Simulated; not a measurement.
## CsAlF₄ — electric field gradients

The cell is a structure deposited in the COD whose atoms were relaxed with PBE, the cell held.

```yaml
crystal:
  lattice:
    - [9.50000, 0.00000, 0.00000]
    - [-4.75000, 8.22724, 0.00000]
    - [0.00000, 0.00000, 3.71300]
  atoms:
    - { symbol: Cs, position: [0.56846, 0.00000, 0.50000] }
    - { symbol: Cs, position: [0.43154, 0.43154, 0.50000] }
    - { symbol: Cs, position: [0.00000, 0.56846, 0.50000] }
    - { symbol: Al, position: [0.21899, 0.00000, 0.00000] }
    - { symbol: Al, position: [0.78101, 0.78101, 0.00000] }
    - { symbol: Al, position: [0.00000, 0.21899, 0.00000] }
    - { symbol: F, position: [0.42453, 0.15850, 0.00000] }
    - { symbol: F, position: [0.73398, 0.57547, 0.00000] }
    - { symbol: F, position: [0.84150, 0.26602, 0.00000] }
    - { symbol: F, position: [0.15850, 0.42453, 0.00000] }
    - { symbol: F, position: [0.57547, 0.73398, 0.00000] }
    - { symbol: F, position: [0.26602, 0.84150, 0.00000] }
    - { symbol: F, position: [0.21041, 0.00000, 0.50000] }
    - { symbol: F, position: [0.78959, 0.78959, 0.50000] }
    - { symbol: F, position: [0.00000, 0.21041, 0.50000] }
    - { symbol: F, position: [0.84388, 0.00000, 0.00000] }
    - { symbol: F, position: [0.15612, 0.15612, 0.00000] }
    - { symbol: F, position: [0.00000, 0.84388, 0.00000] }
```

Atom numbers follow the list; atoms alike are taken as one site, whose name carries the number of the first.

Level of theory: DFT, PBE, plane waves and PAW, scalar-relativistic, 420 eV cutoff, Γ-centred 3×3×7 k-points, Fermi–Dirac smearing 0.02 eV.

Conventions: |V_zz| ≥ |V_yy| ≥ |V_xx|, η = (V_xx − V_yy)/V_zz, C_Q = eQV_zz/h. Directions are in the Cartesian axes of the cell vectors above, for the atom listed; none is given where the gradient is under 0.02 or η is above 0.95.

**Question.** Give the quadrupolar parameters of the distinct sites.

**Answer.** 

```csv
site,first atom,first shell,V_zz (10²¹ V/m²),η,"direction of V_zz (x, y, z)"
Cs,1,13 F at 3.11–3.55 Å; also 2 Cs at 3.71 Å,4.50,0.94,0.00 0.00 1.00
Al,4,6 F at 1.77–1.86 Å,1.61,0.28,0.00 0.00 1.00
F7,7,1 Al at 1.77 Å; also 4 Cs at 3.11–3.16 Å,6.28,0.07,0.68 0.74 0.00
F13,13,"2 Al at 1.86 Å, angle 175°",12.11,0.02,0.00 0.00 1.00
F16,16,"2 Al at 1.86 Å, angle 152°; also 2 Cs at 3.21 Å",11.01,0.15,0.00 1.00 0.00
```

At F7 V_zz points along its bond to Al (within 1°). At F13 V_zz points along the line of its two bonds (within 1°). At F16 V_zz runs parallel to the line that joins its two neighbours (within 1°).

Without spin–orbit coupling (the program notes it for Cs) the gradients can shift by some per cent, and by up to a factor of two, as the program warns. Where η is near 1 the sign of V_zz means little.

The relaxation (5 steps) took 1.9 min of wall time (1.9 min of CPU time) and 0.73 GiB at its peak, on 1 thread of Intel Xeon Platinum 8488C (Sapphire Rapids) (x86_64; 90 cores open to the job, memory cap 3.0 GiB, no GPU), a shared host with a load of 0.6 a core.
